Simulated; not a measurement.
# SmS (Fm-3m): a series of runs, part 2 of 3

**5. Band structure, BLYP, collinear spin, ferromagnetic start**

Input file input.yaml:

```yaml
crystal:
  lattice:
    - [0.0, 2.94, 2.94]
    - [2.94, 0.0, 2.94]
    - [2.94, 2.94, 0.0]
  atoms:
    - { symbol: Sm, position: [0.5, 0.5, 0.5], spin: 5.0 }
    - { symbol: S, position: [0.0, 0.0, 0.0] }
hamiltonian:
  xc: blyp
  pseudopotentials: { kind: paw }
magnetization:
  spin_polarized: true
kpoints:
  mp_grid: { grid: [8, 8, 8] }
  band_path:
    path:
      - [[0.0, 0.0, 0.0], [0.5, 0.0, 0.5], [0.5, 0.25, 0.75], [0.375, 0.375, 0.75], [0.0, 0.0, 0.0], [0.5, 0.5, 0.5], [0.625, 0.25, 0.625], [0.5, 0.25, 0.75], [0.5, 0.5, 0.5], [0.375, 0.375, 0.75]]
      - [[0.625, 0.25, 0.625], [0.5, 0.0, 0.5]]
    npoints: 14
scf:
  occupations: { method: fermi_dirac, width: 0.05 }
  n_extra_bands: 6
output:
  forces: true
  stress: true
  eigenvalues: true
  fatbands: false
```

Potentials or basis: built-in PAW.

The run is started by

```console
dft run input.yaml --threads 2 --pin off --max-ram 5632MiB --backend cpu --events-out ev --progress --plain --runs-dir out
```

The log of the run:

```text
Warning: the band count 17 (scf.n_extra_bands) hosts the net moment |M| = 5.0000 μB (N_el = 22) but caps the reachable moment at 2·n_bands − N_el = 12.0000 μB, below the 18 bands that the automatic rule leaves for it — a moment growing past the seed, or the majority channel's smearing tail, pins there with fewer empty majority states than that count leaves; raise or omit scf.n_extra_bands unless the cap is intended
Warning: where this run starts from atoms, the 4f shell of Sm (site 0, from 0) starts with a moment of 5.22 μB, by Hund's first rule and in the place of the 5.00 μB that the deck gives it, the electrons of either spin spread evenly over its orbitals. The first iterations hold it so, then one of them chooses the order of the orbitals in the run's own bands; that SCF has its whole band count from the start. To start from spheres of the given moment, with no order chosen, type scf.initial_density.shell_occupations: []
Warning: RAYON_NUM_THREADS=2 ignored (pool sized by the plan → 2); use --threads N
scf.n_extra_bands = 6 over 11 filled bands (N_el = 22.0): the run solves 17 bands
Engine: dft, aarch64-unknown-linux-gnu
Pseudopotentials: kind: paw
Pseudopotential: Sm, paw, valence charge 16, recommended cutoff 420 eV (normal), Sm.paw
Pseudopotential: S, paw, valence charge 6, recommended cutoff 420 eV (normal), S.paw
Functional definition: BLYP
  parameter beta = 0.0042
  parameter a = 0.04918
  parameter b = 0.132
  parameter c = 0.2533
  parameter d = 0.349
  exchange = b88_x(beta = beta)
  correlation = lyp_c(a = a, b = b, c = c, d = d)
Crystal: 2 atoms, lattice volume = 50.824 Å³
Basis set: ecut = 420 eV, 965 PW (Γ), exchange–correlation on 60×60×60 points (8 copies of the dense FFT grid, shifted against one another)
Bands: 17, of which v1, the nominal top of the filled ones, is band 11 counted from 1 (10 counted from 0)
Symmetry: 48 space group operations
Space group: Fm-3m (ITA 225), of the structure as read, at distance tolerance 3.7e-5 Å
Magnetic group: BNS 225.116 (UNI 1618), of the structure as read, at distance tolerance 3.7e-5 Å
k-points: 29 of 512
Non-local potential: Sm, projectors of the file, l = 0: 3, l = 1: 2, l = 2: 2, l = 3: 3
Non-local potential: S, projectors of the file, l = 0: 2, l = 1: 2, l = 2: 2
PAW form: soft (Blöchl's): semilocal exchange-correlation on the pseudo side does not see the compensation charge
PAW frozen core: Sm, regenerated for the run's functional, and the local potential with it (the file was generated under x = pbe(κ = 0.804, μ = 0.2195149727645171), c = pbe(β = 0.06672455060314922))
PAW frozen core: S, regenerated for the run's functional, and the local potential with it (the file was generated under x = pbe(κ = 0.804, μ = 0.2195149727645171), c = pbe(β = 0.06672455060314922))
PAW one-centre angular grid: Sm, 590 points (default); XC on 64 Gauss nodes
PAW one-centre angular grid: S, 110 points (default); XC on 64 Gauss nodes
Initial density: superposition of atomic densities (chi_scale 0.1, normalization cell, long waves kept (reshape's long-wave potential 0.00 eV rms))
Initial wavefunctions: pseudopotential atomic-orbital guess
Functional: x = b88, c = lyp
SCF iter   1: F=—  HF=-9180.069188 eV  |F-HF|=—  |Δ(HF+E_count)|=         —  Δρ=4.87e-2 (↑4.87e-2 ↓1.16e-2)  dr2=1.84e0  dr2_m=2.72e-1  M=5.654 μB ∫|m|=5.735 μB  β_m=0.30  ethr=3.10e-3  ⟨swp⟩=5.6  Hψ=4755  notcnv=0
preconditioner: auto → Kerker (q_TF=auto, 2.373 Å⁻¹)  [metal: Δε(μ)=0.036 eV  Ē_g=9.992 eV  σ=0.050 eV  W_gap=0.18  n_scr=14 (ndim 8)  ℏωp=23.3 eV  f_vac=0.000  D(μ)=2.82/eV (n_scr^D=26)]
spin=Collinear: Kerker preconditioning applied to the charge; magnetization (m = ρ↑ − ρ↓) channel mixes plain (no charge-response kernel on spin).
SCF iter   2: F=—  HF=-9177.884884 eV  |F-HF|=—  |Δ(HF+E_count)|=    2.18e0  Δρ=3.02e-2 (↑3.02e-2 ↓8.57e-3)  dr2=8.37e-1  dr2_m=1.02e-1  M=5.671 μB ∫|m|=5.751 μB  β_m=0.48  ethr=3.10e-3  ⟨swp⟩=3.3  Hψ=2276  notcnv=0  defer=46
[... 14 lines left out ...]
SCF iter  13: F=—  HF=-9176.603772 eV  |F-HF|=—  |Δ(HF+E_count)|=         —  Δρ=1.89e-2 (↑1.89e-2 ↓1.15e-4)  dr2=2.17e-2  dr2_m=4.15e-2  M=5.909 μB ∫|m|=6.003 μB  β_m=1.00  ethr=1.50e-8  ⟨swp⟩=2.0  Hψ=1465  notcnv=0  defer=66
Mixer restart at iter 13: flushing history
SCF iter  14: F=—  HF=-9176.193398 eV  |F-HF|=—  |Δ(HF+E_count)|=   4.10e-1  Δρ=1.24e-3 (↑1.24e-3 ↓4.67e-4)  dr2=4.83e-4  dr2_m=1.12e-4  M=5.913 μB ∫|m|=6.008 μB  β_m=0.96  ethr=2.27e-4  ⟨swp⟩=2.8  Hψ=1559  notcnv=0  defer=66
SCF iter  15: F=—  HF=-9176.193957 eV  |F-HF|=—  |Δ(HF+E_count)|=   5.59e-4  Δρ=9.31e-4 (↑9.31e-4 ↓1.21e-4)  dr2=3.30e-4  dr2_m=9.41e-5  M=5.912 μB ∫|m|=6.006 μB  β_m=0.79  ethr=2.20e-6  ⟨swp⟩=2.2  Hψ=2178  notcnv=0  defer=66
SCF iter  16: F=—  HF=-9176.193830 eV  |F-HF|=—  |Δ(HF+E_count)|=         —  Δρ=1.85e-4 (↑1.85e-4 ↓5.32e-5)  dr2=7.32e-6  dr2_m=2.60e-6  M=5.912 μB ∫|m|=6.006 μB  ethr=1.50e-6  ⟨swp⟩=2.1  Hψ=1873  notcnv=0  defer=66
Mixer restart at iter 16: flushing history
SCF iter  17: F=—  HF=-9176.223480 eV  |F-HF|=—  |Δ(HF+E_count)|=         —  Δρ=5.13e-5 (↑5.13e-5 ↓7.89e-6)  dr2=1.24e-6  dr2_m=2.93e-7  M=5.897 μB ∫|m|=5.989 μB  β_m=0.79  ethr=1.50e-8  ⟨swp⟩=5.0  Hψ=3687  notcnv=0  defer=26
SCF iter  18: F=—  HF=-9176.223482 eV  |F-HF|=—  |Δ(HF+E_count)|=   1.84e-6  Δρ=1.01e-5 (↑1.01e-5 ↓3.56e-6)  dr2=2.04e-8  dr2_m=1.26e-8  M=5.897 μB ∫|m|=5.989 μB  β_m=0.72  ethr=5.64e-9  ⟨swp⟩=2.2  Hψ=2046  notcnv=0  defer=28
SCF iter  19: F=—  HF=-9176.223482 eV  |F-HF|=—  |Δ(HF+E_count)|=   1.52e-7  Δρ=2.12e-5 (↑2.12e-5 ↓2.65e-6)  dr2=2.47e-7  dr2_m=4.75e-8  M=5.897 μB ∫|m|=5.989 μB  β_m=0.86  ethr=9.28e-11  ⟨swp⟩=2.1  Hψ=1674  notcnv=0  defer=28
SCF iter  20: F=—  HF=-9176.223482 eV  |F-HF|=—  |Δ(HF+E_count)|=   4.42e-7  Δρ=8.56e-6 (↑8.56e-6 ↓1.47e-6)  dr2=4.19e-8  dr2_m=8.31e-9  M=5.897 μB ∫|m|=5.989 μB  β_m=0.93  ethr=9.28e-11  ⟨swp⟩=2.7  Hψ=1868  notcnv=0  defer=28
SCF iter  21: F=—  HF=-9176.223482 eV  |F-HF|=—  |Δ(HF+E_count)|=   8.87e-8  Δρ=4.03e-6 (↑4.03e-6 ↓6.80e-7)  dr2=5.33e-9  dr2_m=1.90e-9  M=5.897 μB ∫|m|=5.989 μB  β_m=0.96  ethr=9.28e-11  ⟨swp⟩=2.0  Hψ=1670  notcnv=0  defer=28
SCF iter  22: F=-9176.223482 eV  HF=-9176.223482 eV  |F-HF|=2.55e-11  |Δ(HF+E_count)|=   1.90e-8  Δρ=1.60e-6 (↑1.60e-6 ↓2.93e-7)  dr2=3.89e-10  dr2_m=3.05e-10  M=5.897 μB ∫|m|=5.989 μB  ethr=2.42e-11  ⟨swp⟩=4.3  Hψ=4217  notcnv=0
SCF 1 converged in 22 iterations: F = -9176.223482 eV  dr2 = 3.89e-10
NSCF: frozen V_eff on 142 k-points
SCF converged after 22 iterations
Magnetization: 5.8970 μB (13.9485 up, 8.0515 down)
Absolute magnetization: 5.9890 μB (∫|ρ↑−ρ↓|, with the PAW one-centre terms)
Spin contamination: 0.0149 ħ² per cell (⟨S²⟩ above its minimum at these occupations)
Per-site moments (μB) at R_I (Å): [(5.6583802498074425, 1.21275), (-0.03718094531376939, 1.21275)]
Free energy (F): -9176.223482 eV
Harris-Foulkes:  -9176.223482 eV  (|F-HF|=2.55e-11)
Internal energy: -9176.166517 eV  (E = F + TS)
E sigma→0 (E₀):  -9176.194999 eV
Entropy (-TS):   -0.056965 eV (-28.483 meV/atom)
Fermi energy:    11.404562 eV
--- Per-component energies (eV) ---
  E_band       = 7.257101
  E_kinetic    = 442.884016
  E_local      = -1685.775153  (includes V_loc(G=0)·N_el)
  E_nonlocal   = 432.272023
  E_hartree    = 657.596501
  E_xc         = -270.704033
  E_vxc        = -275.800248  (∫ρ·V_xc dr)
  E_paw        = -6857.137478  (= ΣΔE_a)
  E_vpaw       = -221.516174  (= ΣTr[D̂ρ^β])
  E_aug_tail   = 0.000001  (compensation charges beyond the density's cutoff)
  E_ewald      = -1895.473871
  E_core_change = 0.171477  (= ΣΔE_core)
  E_smearing   = -0.056965  (= −TS)
  E_closure    = -0.000000  (closes the sum)
  Σ components = -9176.223482   (vs F -9176.223482, Δ=0.00e0)
--- Forces (eV/Å), atoms counted from 1 ---
  atom   1  Sm     0.00000000    -0.00000000    -0.00000000
  atom   2  S     -0.00000000     0.00000000    -0.00000000
  max |Σ_I F_I| component: 5.68e-29 eV/Å
--- Stress (GPa, compression-positive) ---
        1.967312       0.000000       0.000000
        0.000000       1.967312      -0.000000
        0.000000      -0.000000       1.967312
  P = ⅓ Tr σ = 1.9673 GPa (19.673 kbar)
--- Band table (eV; the first three rows and the last of 58) ---
  k-point 0 ↑: bands = ["-28.8218", "-8.3313", "-8.3313", "-8.3313", "-2.2732", "8.4850", "8.4850", "8.4850", "10.9531", "10.9531", "10.9531", "11.3207", "11.6641", "11.6641", "11.6641", "12.3166", "12.3166"]
  k-point 1 ↑: bands = ["-28.8190", "-8.4016", "-8.3358", "-8.3358", "-2.1368", "7.9656", "8.2623", "8.2623", "10.9183", "10.9183", "10.9539", "11.2793", "11.4724", "11.4908", "11.4908", "12.5433", "12.6289"]
  k-point 2 ↑: bands = ["-28.8121", "-8.5625", "-8.3465", "-8.3465", "-1.8065", "6.9962", "7.8119", "7.8119", "10.8612", "10.8612", "10.9558", "11.1777", "11.3335", "11.3335", "11.4286", "12.9625", "13.3771"]
  k-point 28 ↓: bands = ["-26.3265", "-6.7253", "-6.7253", "-6.6875", "-1.6547", "7.2415", "7.7857", "7.7857", "13.2936", "13.2936", "14.5012", "14.8656", "14.8667", "14.8667", "14.9460", "15.3424", "15.3424"]
```

It took 9.2 s on 2 threads of Arm Neoverse V1, shared host; peak memory 0.38 GiB.

What came out:

| Item | Value |
| --- | --- |
| Free energy | -9176.2235 eV |
| Pressure | 2.0 GPa |
| Band gap on the k mesh | none (metal or under the smearing width) |
| Net moment | 5.90 μB per cell |
| Absolute moment | 5.99 μB per cell |
| Site moments | Sm +5.66; S -0.04 μB |

Levels at the corners of the path, in eV from the Fermi level:
Spin up:
```tsv
point	band 10	band 11	band 12	band 13	band 14	band 15	band 16	band 17
Γ	-0.45	-0.45	-0.08	0.26	0.26	0.26	0.91	0.91
X	-0.56	-0.44	-0.44	-0.19	0.03	0.03	0.09	2.92
W	-0.58	-0.43	-0.22	-0.22	-0.14	0.09	1.89	1.89
K	-0.57	-0.45	-0.24	-0.20	-0.11	0.09	0.78	3.65
Γ	-0.45	-0.45	-0.08	0.26	0.26	0.26	0.91	0.91
L	-0.59	-0.45	-0.26	-0.16	-0.16	0.06	3.22	3.40
U	-0.57	-0.45	-0.24	-0.20	-0.11	0.09	0.78	3.65
W	-0.58	-0.43	-0.22	-0.22	-0.14	0.09	1.89	1.89
L	-0.59	-0.45	-0.26	-0.16	-0.16	0.06	3.22	3.40
K	-0.57	-0.45	-0.24	-0.20	-0.11	0.09	0.78	3.65
U	-0.57	-0.45	-0.24	-0.20	-0.11	0.09	0.78	3.65
X	-0.56	-0.44	-0.44	-0.19	0.03	0.03	0.09	2.92
```
Spin down:
| point | band 5 | band 6 | band 7 | band 8 | band 9 | band 10 | band 11 | band 12 |
| --- | --- | --- | --- | --- | --- | --- | --- | --- |
| Γ | -13.67 | -2.78 | -2.78 | -2.78 | 1.48 | 1.48 | 1.48 | 1.70 |
| X | -13.36 | -3.76 | -3.07 | -3.07 | -0.48 | 3.10 | 3.38 | 3.44 |
| W | -13.06 | -4.16 | -3.62 | -3.62 | 1.89 | 1.89 | 3.10 | 3.46 |
| K | -13.07 | -4.09 | -3.72 | -3.54 | 0.84 | 3.02 | 3.20 | 3.32 |
| Γ | -13.67 | -2.78 | -2.78 | -2.78 | 1.48 | 1.48 | 1.48 | 1.70 |
| L | -12.58 | -5.32 | -4.00 | -4.00 | 2.49 | 3.24 | 3.24 | 3.25 |
| U | -13.07 | -4.09 | -3.72 | -3.54 | 0.84 | 3.02 | 3.20 | 3.32 |
| W | -13.06 | -4.16 | -3.62 | -3.62 | 1.89 | 1.89 | 3.10 | 3.46 |
| L | -12.58 | -5.32 | -4.00 | -4.00 | 2.49 | 3.24 | 3.24 | 3.25 |
| K | -13.07 | -4.09 | -3.72 | -3.54 | 0.84 | 3.02 | 3.20 | 3.32 |
| U | -13.07 | -4.09 | -3.72 | -3.54 | 0.84 | 3.02 | 3.20 | 3.32 |
| X | -13.36 | -3.76 | -3.07 | -3.07 | -0.48 | 3.10 | 3.38 | 3.44 |

Caveat: the magnetic or orbital state may not be the lowest; spin-orbit coupling is left out, which moves the levels of the heavy elements; without U or exact exchange the f levels are misplaced, which can close gaps and shift moments and volumes; the PAW data sets come from PBE, with cores solved anew for the run's functional, which leaves a small shift of forces and pressure.

(Part 2 of 3 ends here.)
